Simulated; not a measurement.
A 5-atom cell of NaNbO3 started from a crystallographic database, relaxed with r2SCAN. The symmetry is Pm-3m (No. 221, cubic); a = 3.948 Å in the conventional setting, 12.31 Å³ an atom. Around Na lie 12 O at 2.79 Å; around Nb lie 6 O at 1.97 Å; around O lie 2 Nb at 1.97 Å and 4 Na at 2.79 Å.

The axes x, y and z are those of this cell:
```yaml
crystal:
  lattice:
    - [3.94840, 0.00000, 0.00000]
    - [0.00000, 3.94840, 0.00000]
    - [0.00000, 0.00000, 3.94840]
  atoms:
    - { symbol: Na, position: [0.00000, 0.00000, 0.00000] }
    - { symbol: Nb, position: [0.50000, 0.50000, 0.50000] }
    - { symbol: O, position: [0.50000, 0.50000, 0.00000] }
    - { symbol: O, position: [0.00000, 0.50000, 0.50000] }
    - { symbol: O, position: [0.50000, 0.00000, 0.50000] }
```

Unstrained: The PBE gap is indirect, 1.699 eV (R to Γ), below the direct gap of 2.452 eV at Γ. With r2SCAN the valence top lies at R and the conduction bottom at Γ, 2.086 eV higher; the smallest vertical gap, at Γ, is 2.883 eV. HSE06 gives an indirect gap of 2.958 eV, from R to Γ; the least direct gap is 3.808 eV at Γ. Meshes: PBE 6×6×6, r2SCAN 6×6×6, HSE06 4×4×4. Strains are changes of length per length. After each strain the atoms were relaxed again with r2SCAN within the symmetry that the strain leaves, so tilts or polar shifts that break it weren't tested; points keep the names that they have in the unstrained zone. Calculated for a static, non-magnetic cell.

Question: Apply epitaxial -5.26 % in the xy plane, free normal strain +2.12 %. How far does the gap move, against the unstrained cell?

Answer: PBE: the gap goes from 1.699 to 1.891 eV (+0.192 eV). r2SCAN: the gap goes from 2.086 to 2.301 eV (+0.215 eV). HSE06: the gap goes from 2.958 to 3.202 eV (+0.244 eV). The r2SCAN energy rises by 125.6 meV an atom.

Question: Apply uniaxial +3.06 % along x, other directions held. How far does the gap move, against the unstrained cell?

Answer: PBE: the gap goes from 1.699 to 1.619 eV (-0.080 eV). r2SCAN: the gap goes from 2.086 to 1.991 eV (-0.095 eV). HSE06: the gap goes from 2.958 to 2.852 eV (-0.106 eV). The r2SCAN energy rises by 14.3 meV an atom.

Question: One strain changed the r2SCAN stress by xx -1.02, yy -1.02, zz -5.60 GPa (compression positive) and the gap by -0.037 eV (PBE), -0.044 eV (r2SCAN), -0.048 eV (HSE06). Which kind of strain was it, and roughly how large?

Answer: Uniaxial +1.36 % along z, other directions held. The pattern of the stress gives the kind; the size needs the stiffness, so it is an estimate.

The runs are scalar-relativistic, without spin-orbit coupling.

The meshes of the hybrids are coarse, so their gaps aren't converged to the digits shown.

Wall-clock times with 5 atoms in the input: PBE single point (4 runs), 1.6 to 2.7 s each; r2SCAN single point (4 runs), 3.5 to 5.7 s each; HSE06 single point (4 runs), 32 to 45 s each. They ran on 4 threads of Arm Neoverse N1. Launch command: `dft run input.yaml --threads 4 --pin off --max-ram 4608MiB --backend cpu --events-out ev --progress --plain --runs-dir out`. The times give a sense of scale, and aren't a controlled comparison. The hosts were shared with other jobs. The program was a development build.
